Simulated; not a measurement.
Runs of the program on HgS. Symmetry: Fm-3m, No. 225, cubic system. The conventional cell has a = 5.582 Å, b = 5.582 Å, c = 5.582 Å, α = 90.00°, β = 90.00°, γ = 90.00°. Hg (site symmetry m-3m) has 6 S at 2.79 Å as nearest neighbours. S (site symmetry m-3m) is surrounded by 6 Hg at 2.79 Å. Measurements of this composition are mostly on another form, of space group No. 152.

| task | level | cell | cutoff (eV) | smearing | gap on the mesh (eV) | pressure (GPa) | relaxed volume (Å³/atom) |
| --- | --- | --- | --- | --- | --- | --- | --- |
| single point | PBE | as given | 202 | gaussian 0.03 eV | none | -0.7 | - |
| single point | PBE | as given | 202 | gaussian 0.029 eV | none | -0.7 | - |
| relaxation of cell and atoms | PBEsol+D3(BJ) | relaxed | - | fermi-dirac 0.05 eV | - | 0.0 | 19.57 |
| relaxation of cell and atoms | RPBE | relaxed | - | fermi-dirac 0.05 eV | - | 0.0 | (a) |

Alike in all rows: potentials or basis all-electron LAPW, scalar-relativistic; no spin polarisation; k mesh 8 × 8 × 8; basis error allowed 0.001 eV/atom.

Fill in the values left out.

(a) 22.41.

A k mesh can miss the band edges, and the runs leave out spin-orbit coupling on Hg.

A gap of «none» marks a metal or a gap under the smearing width.

Wall time of the runs with 2 atoms in the input: PBE single point (2 runs), 6.3 s each; RPBE cell relaxation, 20 s; PBEsol+D3(BJ) cell relaxation, 24 s. They ran on one thread of Arm Neoverse V1. The times give a sense of scale, and aren't a controlled comparison. The hosts were shared, so the times are rough. The program was a development build.
